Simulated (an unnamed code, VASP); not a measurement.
**Hf2C: VASP beside the unnamed code**

Contents of INCAR:

```
ALGO = Normal ; EDIFF = 1E-6
ENCUT = 520 ; GGA = PE
ISIF = 2 ; ISMEAR = 0
LASPH = True ; LCHARG = False
LREAL = False ; LWAVE = False
NBANDS = 19 ; NELM = 100
PREC = Accurate ; SIGMA = 0.1
```

KPOINTS

```
k-points
0
Gamma
  6 6 6
```

POSCAR

```
Hf2C
1.0
    1.6198304058      0.9352095208      5.0726187799
   -1.6198304058      0.9352095208      5.0726187799
    0.0000000000     -1.8704190416      5.0726187799
Hf C
2 1
Direct
    0.2452906731      0.2452906731      0.2452906731
    0.7547093269      0.7547093269      0.7547093269
    0.5000000000      0.5000000000      0.5000000000
```

Input for the unnamed code:

```yaml
crystal:
  lattice:
    - [1.6198304058, 0.9352095208, 5.0726187799]
    - [-1.6198304058, 0.9352095208, 5.0726187799]
    - [0.0, -1.8704190416, 5.0726187799]
  atoms:
    - { symbol: Hf, position: [0.2452906731, 0.2452906731, 0.2452906731] }
    - { symbol: Hf, position: [0.7547093269, 0.7547093269, 0.7547093269] }
    - { symbol: C, position: [0.5, 0.5, 0.5] }
basis:
  ecutwfc: 420
kpoints:
  mp_grid: { grid: [6, 6, 6] }
hamiltonian:
  xc: pbe
scf:
  occupations: { method: gaussian, width: 0.1 }
output:
  forces: true
  stress: true
  eigenvalues: true
```

Alike in both runs: task single point; functional PBE; k mesh 6 × 6 × 6; occupations gaussian, width 0.1 eV; no spin polarisation.

|  | VASP | unnamed code |
| --- | --- | --- |
| version | VASP 6.6.1 | unnamed code |
| potentials or method | VASP PAW PBE potentials, release 64 (Hf_pv, C) | scalar-relativistic, plane waves, PAW |
| plane-wave cutoff (eV) | 520 | 420 |
| valence electrons in the cell | 24 | 56 |

```csv
,VASP,unnamed code,unnamed code less VASP
gap on the k mesh at the Fermi level (eV),none,none,-
pressure (GPa),14.0,14.5,+0.55
largest component of the traceless stress (GPa),3.60,3.54,-0.065
rms of the force components (eV/Å),0.439,0.475,+0.0358
```

Atom by atom the forces differ by 0.036 eV/Å (rms over components). A gap of «none» marks a metal or a gap that the smearing closes. The two sets of potentials don't hold the same shells in valence.

Caveats: the k mesh is coarse (spacing up to 0.38 Å⁻¹), so the values aren't converged. The runs have no spin-orbit coupling, so splittings on Hf are missing.

Time and hardware:

- unnamed code: 3 s of wall time on 1 thread (processor not recorded), started by `dft run input.yaml --threads 1 --pin off --max-ram 1331MiB --backend cpu --events-out ev --progress --plain --runs-dir out`.

Each run was timed once on a host shared with other jobs, which can slow it. A time includes anything else that the run computed. The unnamed code was a development build. These times show the scale of the cost.
